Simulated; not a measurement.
Relaxing ScBi

Theory: DFT PBE, scalar-relativistic, plane waves, PAW. Settings: 420 eV cutoff, 12×12×12 k-mesh, Gaussian smearing of 0.10 eV, no spin polarisation.

What was changed in ScAl: Al → Bi on all its sites, cell and atoms relaxed.

Spin–orbit coupling is left out, which can shift energies with elements as heavy as these.

Input:

```yaml
crystal:
  lattice:
    - [3.7339773708, 0.0, 0.0]
    - [0.0, 3.7339773708, 0.0]
    - [0.0, 0.0, 3.7339773708]
  atoms:
    - { symbol: Sc, position: [0.5, 0.5, 0.5] }
    - { symbol: Bi, position: [0.0, 0.0, 0.0] }
basis:
  ecutwfc: 420
kpoints:
  mp_grid: { grid: [12, 12, 12] }
hamiltonian:
  xc: pbe
scf:
  occupations: { method: gaussian, width: 0.1 }
output:
  forces: true
  stress: true
  eigenvalues: true
relax:
  adjacent_minimum: "off"
  f_tol: 0.01
  max_steps: 60
  cell: { stress_tol: 0.1 }
```

F is the free energy. Steps run on the plane waves of an earlier cell, but the last one, and at times one on the way, on a freshly chosen basis, so a repeated geometry can differ a little in energy.

Steps:

| step | F − F(1) (eV) | largest force component (eV/Å) | V (Å³/atom) | P (GPa) |
| --- | --- | --- | --- | --- |
| 1 | 0.0000 | 0.000 | 26.031 | -0.38 |
| 2 | -0.0004 | 0.000 | 25.800 | 0.14 |
| 3 | -0.0005 | 0.000 | 25.863 | 0.00 |
| 4 | -0.0004 | 0.000 | 25.863 | 0.00 |

Relaxed structure:

```cif
data_structure
_symmetry_space_group_name_H-M 'P 1'
_symmetry_Int_Tables_number 1
_cell_length_a 3.7259
_cell_length_b 3.7259
_cell_length_c 3.7259
_cell_angle_alpha 90.000
_cell_angle_beta 90.000
_cell_angle_gamma 90.000
_cell_volume 51.73
loop_
_atom_site_label
_atom_site_type_symbol
_atom_site_fract_x
_atom_site_fract_y
_atom_site_fract_z
_atom_site_occupancy
Sc1 Sc 0.50000 0.50000 0.50000 1
Bi1 Bi 0.00000 0.00000 0.00000 1
```

The structure is cubic, space group Pm-3m (No. 221). The conventional cell has a = 3.726 Å, b = 3.726 Å, c = 3.726 Å, α = 90.00°, β = 90.00°, γ = 90.00°. Around Sc (site symmetry m-3m) lie 8 Bi at 3.23 Å. Bi (site symmetry m-3m) has 8 Sc at 3.23 Å as nearest neighbours.

The run converged. The run took of the order of 6 core-seconds.